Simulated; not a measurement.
Energy against total moment in CrN

CrN is taken as a measured crystal structure (space group Fm-3m), 2 atoms in the cell. Source: COD entry 1008956; it may be a high-temperature, high-pressure or metastable form.

```
Cr N
1.0
     0.00000    2.07400    2.07400
     2.07400    0.00000    2.07400
     2.07400    2.07400    0.00000
Cr N
1 1
Cartesian
  0.0000 0.0000 0.0000
  2.0740 2.0740 2.0740
```

Site labels below count the atoms in this order, from 1.

All numbers below come from DFT, PBE, PAW, plane waves, scalar-relativistic in a development build ahead of 0.2.0.

```json
{
 "Plane-wave cutoff": "420 eV",
 "k-point mesh": "8×8×8 (Γ-centred)",
 "Occupations": "Fermi–Dirac smearing, 0.02 eV",
 "Valence electrons": "19"
}
```

Site moments are integrals over atomic spheres and don't add up to the total.

For a metal this mesh leaves errors of several meV/atom.

The total moment of the cell is held fixed (separate Fermi levels for the two spins), shared at the start among the Cr atoms with one sign; no search for lower states follows. Energies are free energies per cell above the lowest run, the runs with a free moment included. Each row is one local solution, which need not be the lowest state at that M. The run at M = 0 starts without moments and gives the spin-unpolarised solution. The cell holds one magnetic atom, so only parallel order fits; orders in a larger cell may lie lower.

The run at M = 1.94 μB took 0.88 s on 2 threads of x86-64 server CPU, with other jobs on the host, peak memory 0.33 GiB.

```csv
fixed M (μB/cell),F − F(lowest) (meV/cell),moments of Cr1 N2 (μB)
0.00,324,0.00 0.00
0.48,?,?
0.97,212,0.91 -0.07
1.45,?,?
1.94,51,1.74 -0.07
2.42,3,2.10 -0.03
2.90,73,2.41 0.03
3.39,745,2.58 0.24
3.87,1780,2.76 0.45
```

Question: Fill in the row for M = 0.48 μB.

Answer: 295 meV; moments Cr1 0.46, N2 -0.04 μB.

Question: Fill in the row for M = 1.45 μB.

Answer: 117 meV; moments Cr1 1.34, N2 -0.08 μB.

Question: Where do runs with a free total moment end?

Answer: “usual moment scaled by 0.1, free total moment [Cr1 0.30 μB]” ends at 2.50 μB, 0 meV; “usual moment, free total moment [Cr1 3.00 μB]” ends at 2.50 μB, 0 meV.
